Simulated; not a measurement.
Crystal: EuSi2Pd2.

```
Eu Pd Si
1.0
    -2.11839    2.11839    4.97638
     2.11839   -2.11839    4.97638
     2.11839    2.11839   -4.97638
Eu Pd Si
1 2 2
Direct
  0.00000 0.00000 0.00000
  0.75000 0.25000 0.50000
  0.25000 0.75000 0.50000
  0.37845 0.37845 0.00000
  0.62155 0.62155 0.00000
```

The cell is a database's computed one.

Base run:

| Quantity | Value |
| --- | --- |
| Program | unnamed code |
| Functional | PBEsol |
| Potentials or basis | built-in PAW |
| Cutoff | 420 eV (not typed: the program's choice for these potentials) |
| k mesh | 9 × 9 × 9 |
| Occupations | fermi-dirac, width 0.05 eV |
| Spin | collinear spin, ferromagnetic start |
| Starting moments | [7.0, 0.0, 0.0, 0.0, 0.0] μB |

Its results: band gap on the k mesh none (metal or under the smearing width); pressure -3.8 GPa; net moment 6.81 μB per cell; site moments Eu +6.62; Pd +0.01; Si -0.01 μB; largest force 0.066 eV/Å.

The run is repeated on the same cell with these changes: functional from PBEsol to r2SCAN; cutoff from 420 eV (not typed: the program's choice for these potentials) to 500 eV (not typed: the program's choice for these potentials). What comes out?

Band gap on the k mesh none (metal or under the smearing width); pressure -0.5 GPa; net moment 6.92 μB per cell; site moments Eu +6.70; Pd +0.02; Si -0.00 μB; largest force 0.010 eV/Å.

Caveats: spin-orbit coupling is left out, which moves the levels of the heavy elements; without U or exact exchange the f levels are misplaced, which can close gaps and shift moments and volumes; the PAW data sets come from PBE, with cores solved anew for the run's functional, which leaves a small shift of forces and pressure; the density of states is complete only up to the lowest level of the last band computed; the magnetic or orbital state may not be the lowest (some runs).

Cost: of two timed runs behind this (inputs of 5 atoms), the shorter needed 45 s of wall time and the longer 82 s, on 2 threads of Intel Xeon Platinum 8488C (Sapphire Rapids). Launch command: `dft run input.yaml --threads 2 --pin off --max-ram 5632MiB --backend cpu --events-out ev --progress --plain --runs-dir out`. The hosts were shared, and the program was a development build.
